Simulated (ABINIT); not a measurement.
Wanted: the native input for an ABINIT 10.8.3 (patched build) run.

- Task: single point
- Functional: PBE
- Potentials or basis: JTH PAW PBE v2.0
- Cutoff: 408 eV
- k mesh: 9 × 9 × 4
- Occupations: fermi-dirac, width 0.05 eV
- Spin: no spin polarisation
- Fine-grid cutoff: 816.342 eV

Crystal: MoAs2.

```
Mo As
1.0
     4.53498   -1.66230    0.00000
     4.53498    1.66230    0.00000
    -3.79927    0.00000    6.75334
Mo As
2 4
Direct
  0.66202 0.64412 0.69731
  0.34496 0.34936 0.30289
  0.09640 0.09075 0.39595
  0.90567 0.90273 0.60565
  0.35324 0.35485 0.97073
  0.65455 0.62319 0.03006
```

The cell is a database's computed one.

The cell isn't the ideal one: atoms moved at random, drawn with an rms of 0.05 Å.

One way to write it, as run:

run.abi

```
# Pseudopotentials
pp_dirpath "./"
pseudos "Mo.GGA_PBE-JTH.xml, As.GGA_PBE-JTH.xml"

# Structure
acell 3*1.0
rprim
     8.5698609856    -3.1412848521     0.0000000000
     8.5698609856     3.1412848521     0.0000000000
    -7.1795719013     0.0000000000    12.7619642257
ntypat 2
znucl 42 33
natom 6
typat 1 1 2 2 2 2
xred
     0.6620250000     0.6441210000     0.6973110000
     0.3449620000     0.3493560000     0.3028920000
     0.0964030000     0.0907450000     0.3959530000
     0.9056730000     0.9027270000     0.6056460000
     0.3532380000     0.3548470000     0.9707330000
     0.6545520000     0.6231940000     0.0300580000
chkprim 0
chksymtnons 0
tolsym 1.0e-6

# Plane-wave basis
ecut 15.0
pawecutdg 30.0
pawxcdev 0

# k points
kptopt 1
ngkpt 9 9 4
nshiftk 1
shiftk 0.0 0.0 0.0

# Exchange and correlation
ixc 11

# Bands and occupations
nband 53
occopt 3
tsmear 0.05 eV

# SCF cycle
nstep 100
tolvrs 1.0e-9

# Output
iomode 3
prtwf 0
prtden 0
prteig 0
prtebands 0
enunit 1
```

Potentials or basis: JTH PAW PBE v2.0.

Run with:

```console
$ mpirun --bind-to none -np 4 abinit run.abi > log 2>&1
```

Results of the run:

* Pressure: 2.4 GPa
* Largest force: 0.930 eV/Å
* Band gap on the k mesh: none (metal or under the smearing width)
* Valence electrons inside the program's atomic spheres: Mo 11.31; As 12.67, 12.66, 12.69

It took 6.7 min on 4 MPI ranks on Arm Neoverse V1 (shared host), peak memory 0.84 GiB a rank.
